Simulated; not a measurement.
ScGa3: relaxation of cell and atoms

Method: DFT, PBE, all-electron LAPW, scalar-relativistic.

Command: `dft run input.yaml --threads 1 --pin off --max-ram 3072MiB --backend cpu --events-out ev --progress --plain --runs-dir out` The run took 72 s on 1 thread of Arm Neoverse V1, with other jobs on the host.

```yaml
crystal:
  lattice:
    - [4.095, 0.0, 0.0]
    - [0.0, 4.095, 0.0]
    - [0.0, 0.0, 4.095]
  atoms:
    - { symbol: Sc, position: [0.0, 0.0, 0.0] }
    - { symbol: Ga, position: [0.0, 0.5, 0.5] }
    - { symbol: Ga, position: [0.5, 0.0, 0.5] }
    - { symbol: Ga, position: [0.5, 0.5, 0.0] }
kpoints:
  mp_grid: { grid: [8, 8, 8] }
scf:
  occupations: { method: fermi_dirac, width: 0.05 }
hamiltonian:
  xc: pbe
  pseudopotentials: { kind: all_electron, lapw: { basis_error: 0.001 } }
output:
  forces: true
  stress: true
relax:
  f_tol: 0.005
  max_steps: 80
  cell: {}
```

The cell comes from COD entry 1523115, which wasn't checked; take it as a given geometry.

Each frame lists the cell vectors (Å), then Cartesian positions (Å); symmetry keeps all forces zero. Free energies count from the first step, -179497.0845 eV.

The walk took 4 evaluations in all; steps that aren't listed are left out.

Step 1: E = 0.0 meV, P = 1.65 GPa

```
cell 4.0950 0.0000 0.0000 0.0000 4.0950 0.0000 0.0000 0.0000 4.0950
Sc    0.0000    0.0000    0.0000
Ga    0.0000    2.0475    2.0475
Ga    2.0475    0.0000    2.0475
Ga    2.0475    2.0475    0.0000
```

Step 2: E = -5.7 meV, P = -0.76 GPa

```
cell 4.1390 0.0000 0.0000 0.0000 4.1390 0.0000 0.0000 0.0000 4.1390
Sc    0.0000    0.0000    0.0000
Ga    0.0000    2.0695    2.0695
Ga    2.0695    0.0000    2.0695
Ga    2.0695    2.0695    0.0000
```

(1) How does the relaxation end?

Answers

(1) It converges, with a = 4.125 Å, b = 4.125 Å, c = 4.125 Å, α = 90.00°, β = 90.00°, γ = 90.00° (conventional cell, space group Pm-3m). The last solve (on a basis chosen afresh for the final cell, so its energy is not quite comparable) gives E = -7.5 meV, P = -0.03 GPa:
```
cell 4.1249 0.0000 0.0000 0.0000 4.1249 0.0000 0.0000 0.0000 4.1249
Sc    0.0000    0.0000    0.0000
Ga    0.0000    2.0625    2.0625
Ga    2.0625    0.0000    2.0625
Ga    2.0625    2.0625    0.0000
```
